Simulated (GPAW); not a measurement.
Runs of GPAW 26.7.0 on SnS2 (Berndtite-2T). It takes space group P-3m1 (No. 164, trigonal). Conventional cell: a = 3.639 Å, b = 3.639 Å, c = 5.868 Å, α = 90.00°, β = 90.00°, γ = 120.00°. Sn (site symmetry -3m) has 6 S at 2.56 Å as nearest neighbours. S (site symmetry 3m) has 3 Sn at 2.56 Å as nearest neighbours. 

```tsv
task	level	potentials or basis	spin	cell	k mesh	band path	band points	spin axis theta (degrees)	spin axis phi (degrees)	soc after scf	gap on the mesh (eV)	pressure (GPa)	relaxed volume (Å³/atom)	largest force (eV/Å)
band structure	optPBE-vdW	GPAW PAW data sets (gpaw-data 1.2.1), pw	SOC, no magnetisation	as given	6 × 6 × 3	GMKGALHA,LM,KH	100	90	0	second variation	1.45	-	-	0.49
relaxation of cell and atoms	PBEsol	PAW data sets generated in the run's folder for this functional, pw	off	relaxed	8 × 8 × 5	-	-	-	-	-	(c)	0.1	23.21	0.01
relaxation of cell and atoms	LDA	the program's PAW data sets (release 1.2.1) made for this functional, pw	off	relaxed	8 × 8 × 5	-	-	-	-	-	(b)	-0.1	21.62	0.03
relaxation of cell and atoms	MS2	GPAW PAW data sets (gpaw-data 1.2.1), pw	off	relaxed	6 × 6 × 3	-	-	-	-	-	(a)	0.0	24.80	0.01
band structure	PBEsol	PAW data sets generated in the run's folder for this functional, pw	off	as given	8 × 8 × 5	GMKGALHA,LM,KH	60	-	-	-	1.38	0.9	-	0.07
```

Alike in all rows: cutoff (eV) 600; smearing fermi-dirac 0.05 eV.

**Question.** Fill in the values left out.

**Answer.** (a) 2.02; (b) 1.17; (c) 1.47.

Caveats: spin-orbit coupling is left out, which moves the levels of the heavy elements (some runs); the real-space grid changes only in steps as the cell moves (some runs); an odd mesh through Γ misses points on the zone boundary, where band edges often lie (some runs); the PAW data sets were made with another functional, which shifts forces and pressure a little (some runs); this functional lacks dispersion, which binds the layers, so the pressure and a relaxed spacing across them are unreliable (some runs); spin-orbit coupling was added after a scalar SCF, so levels and gaps hold it while energy, forces, pressure and moments don't (some runs); this program's spin-orbit splittings come out too wide for heavy elements (some runs).

A k mesh can miss the band edges, and rows without SOC leave out spin-orbit coupling on Sn.

Runs at the PBE level aren't shown here.

Wall times with 3 atoms in the input: PBEsol band structure, 85 s; optPBE-vdW band structure, 1.9 min; LDA cell relaxation, 6 min; PBEsol cell relaxation, 6.3 min; MS2 cell relaxation, 20 min. They ran on one thread of AMD EPYC 7R43 (Zen 3) or Arm Neoverse V1. The times give a sense of scale, and aren't a controlled comparison. The hosts were shared, so the times are rough.
